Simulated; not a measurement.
# OsRu: one contact scaled

One table from this session's results is given with a row withheld; the runs are named, their logs left out.

Method: DFT, PBE, all-electron LAPW, scalar-relativistic.

5 further runs of the same task are left out: 5 that didn't finish.

## Starting point

It takes space group P-6m2 (No. 187, hexagonal). The conventional cell has a = 2.727 Å, b = 2.727 Å, c = 4.300 Å, α = 90.00°, β = 90.00°, γ = 120.00°. Around Ru (site symmetry -6m2) lie 6 Os at 2.66 Å and 6 Ru at 2.73 Å. Os (site symmetry -6m2) is surrounded by 6 Ru at 2.66 Å and 6 Os at 2.73 Å.

As a file:

```cif
data_structure
_symmetry_space_group_name_H-M 'P-6m2'
_symmetry_Int_Tables_number 187
_cell_length_a 2.7270
_cell_length_b 2.7270
_cell_length_c 4.3003
_cell_angle_alpha 90.000
_cell_angle_beta 90.000
_cell_angle_gamma 120.000
_cell_volume 27.70
loop_
_atom_site_label
_atom_site_type_symbol
_atom_site_symmetry_multiplicity
_atom_site_Wyckoff_symbol
_atom_site_fract_x
_atom_site_fract_y
_atom_site_fract_z
_atom_site_occupancy
Ru1 Ru 1 a 0.00000 0.00000 0.00000 1
Os1 Os 1 d 0.33333 0.66667 0.50000 1
```

The file gives the conventional cell by its symmetry; the runs use the cell typed in the input.

Atoms are numbered in the order of the input: Ru1, Os2.

Set-up of the first run:

input.yaml

```yaml
crystal:
  lattice:
    - [2.7270104592, 0.0, 0.0]
    - [-1.3635052296, 2.3616603341, 0.0]
    - [0.0, 0.0, 4.30032006]
  atoms:
    - { symbol: Ru, position: [0.0, 0.0, 0.0] }
    - { symbol: Os, position: [0.3333333333, 0.6666666667, 0.5] }
kpoints:
  mp_grid: { grid: [13, 13, 7] }
scf:
  occupations: { method: fermi_dirac, width: 0.05 }
hamiltonian:
  xc: pbe
  pseudopotentials: { kind: all_electron, lapw: { basis_error: 0.001 } }
output:
  forces: true
  stress: true
  eigenvalues: true
  populations: true
```

Command:

```console
dft run input.yaml --threads 1 --pin off --max-ram 2048MiB --backend cpu --events-out ev --progress --plain --runs-dir out
```

Among the steps run: The bond as given, LAPW; Shortest bond scaled by 0.94, LAPW; Shortest bond scaled by 0.88, LAPW.

One of the session's tables, all rows but one given; the rest of the session is left out.

```
             method  length (Å)  F from the given length (eV/cell)  force along the bond (eV/Å)  pressure (GPa)  largest force (eV/Å)
               LAPW       2.345                              0.690                        4.687           21.01                 4.899
               LAPW       2.505                              0.163                        2.065            8.51                 2.125
               LAPW       2.665                              0.000                        0.000            4.44                 0.000
                PAW       1.865                              6.729                       24.584          133.21                25.072
                PAW       2.025                              3.623                       15.223           78.77                15.780
                PAW       2.345                                  ?                            ?               ?                     ?
                PAW       2.505                              0.162                        2.063            8.55                 2.124
                PAW       2.665                              0.000                        0.000            4.48                 0.000
PAW (source dft)       1.865                                  –                       24.514          133.13                25.005
```

Estimate the missing values for PAW, 2.345.

The run gave: F from the given length (eV/cell): 0.690; force along the bond (eV/Å): 4.683; pressure (GPa): 21.04; largest force (eV/Å): 4.894.

Caveats from the session: Rows by PAW come from runs of the same series that aren't printed here. Warnings in the runs' records: gradients without spin orbit.

Time and hardware: 9 timed runs behind this (inputs of 2 atoms) needed 12 s to 9.8 min of wall time each (median 41 s), on one thread of Arm Neoverse N1. The hosts were shared, so the times are rough. The program was a development build.
